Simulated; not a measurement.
ZrO2 (Pnma) from a database structure was relaxed with 3 functionals in a plane-wave code, cell and atoms free, the symmetry of the start kept (meshes: PBE 4×8×4, r2SCAN 4×8×4, PBEsol 4×8×4). (Simulation; spin polarisation is off.)

The PBEsol result:
```yaml
crystal:
  lattice:
    - [5.55219, 0.00000, 0.00000]
    - [0.00000, 3.31943, 0.00000]
    - [0.00000, 0.00000, 6.47240]
  atoms:
    - { symbol: Zr, position: [0.75319, 0.25000, 0.11095] }
    - { symbol: Zr, position: [0.24681, 0.75000, 0.88905] }
    - { symbol: Zr, position: [0.25319, 0.25000, 0.38905] }
    - { symbol: Zr, position: [0.74681, 0.75000, 0.61095] }
    - { symbol: O, position: [0.97581, 0.75000, 0.33890] }
    - { symbol: O, position: [0.02419, 0.25000, 0.66110] }
    - { symbol: O, position: [0.47581, 0.75000, 0.16110] }
    - { symbol: O, position: [0.52419, 0.25000, 0.83890] }
    - { symbol: O, position: [0.85996, 0.75000, 0.92538] }
    - { symbol: O, position: [0.14004, 0.25000, 0.07462] }
    - { symbol: O, position: [0.35996, 0.75000, 0.57462] }
    - { symbol: O, position: [0.64004, 0.25000, 0.42538] }
```

It is orthorhombic, Pnma (No. 62); a = 5.552 Å, b = 3.319 Å, c = 6.472 Å in the conventional setting, 9.94 Å³ an atom. Around Zr lie 9 O at 2.13–2.54 Å; around O lie 5 Zr at 2.17–2.54 Å; around O lie 4 Zr at 2.13–2.16 Å.

Q: Order the functionals by the relaxed volume, smallest first.
A. PBE
B. r2SCAN
C. PBEsol

A: C (9.94 Å³/atom), B (10.11 Å³/atom), A (10.31 Å³/atom).

Q: What lattice does PBE give?

A: a = 5.597 Å, b = 3.375 Å, c = 6.549 Å; the volume differs by +3.7 % from PBEsol's. Around Zr lie 9 O at 2.16–2.61 Å; around O lie 5 Zr at 2.16–2.61 Å; around O lie 4 Zr at 2.16–2.18 Å.

Q: How does the cell change with r2SCAN?

A: a = 5.577 Å, b = 3.349 Å, c = 6.497 Å; the volume differs by +1.7 % from PBEsol's. Zr is surrounded by 9 O at 2.15–2.57 Å; O is surrounded by 5 Zr at 2.16–2.57 Å; O is surrounded by 4 Zr at 2.15–2.17 Å.

Q: Held at the r2SCAN cell, what mean stress does PBE find, and does its sign point to its own minimum?

A: Yes. PBE +4.41 GPa, and its relaxed volume is +1.9 % from r2SCAN's. Compression counts positive, so a positive stress asks for a larger cell.

Wall-clock times with 12 atoms in the input: PBE band structure, 3.6 s; PBEsol relaxation, 7.4 s; r2SCAN relaxation, 12 s; PBE relaxation, 12 s. They ran on one NVIDIA H100 GPU, with 2 threads of AMD EPYC 7R13 (Zen 3). Each time covers all that its run computed. The hosts were shared with other jobs. The program was a development build.
